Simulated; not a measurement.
**Si (Silicon): a single-point run**

Wanted: field gradients for Si (Silicon).

Program: an electronic-structure code. Level of theory: DFT, PBE, plane-wave PAW, default files, scalar-relativistic. These are calculated values, not measurements.

## (1) The structure to begin with

Symmetry: Fd-3m, No. 227, cubic system. Conventional cell: a = 5.431 Å, b = 5.431 Å, c = 5.431 Å, α = 90.00°, β = 90.00°, γ = 90.00°. Si (site symmetry -43m) has 4 Si at 2.35 Å as nearest neighbours.

Structure file:

```
Si
1.0
     0.00000    2.71535    2.71535
     2.71535    0.00000    2.71535
     2.71535    2.71535    0.00000
Si
2
Direct
  0.00000 0.00000 0.00000
  0.25000 0.25000 0.25000
```

## (2) The calculation

Contents of input.yaml:

```yaml
crystal:
  lattice:
    - [0.0, 2.71535, 2.71535]
    - [2.71535, 0.0, 2.71535]
    - [2.71535, 2.71535, 0.0]
  atoms:
    - { symbol: Si, position: [0.0, 0.0, 0.0] }
    - { symbol: Si, position: [0.25, 0.25, 0.25] }
kpoints:
  mp_grid: { grid: [1, 1, 1] }
scf:
  occupations: { method: fermi_dirac, width: 0.02 }
  max_iter: 80
hamiltonian:
  xc: pbe
  pseudopotentials: { kind: paw }
output:
  forces: true
  stress: true
  populations: true
  efg: { contact_densities: true }
```

Run with:

```sh
$ dft run input.yaml --threads 1 --pin off --max-ram 3072MiB --backend cpu --events-out ev --progress --plain --runs-dir out
```

What happens when this is run?

This run ends as converged. It gives a pressure of 43 GPa, which is large; a structure far from rest gives such values too, whatever the setting.

The suspect setting: kpoints.mp_grid.grid is [1, 1, 1]. Band dispersion is ignored when only one k-point is used.

To check: set kpoints.mp_grid.grid to [14, 14, 14].

Run times: of two timed runs behind this (inputs of 2 atoms), the shorter took 0.49 s of wall time and the longer 1.6 s, on one thread of Intel Xeon 6975P-C (Granite Rapids). The hosts were shared, so the times are rough. The program was a development build.
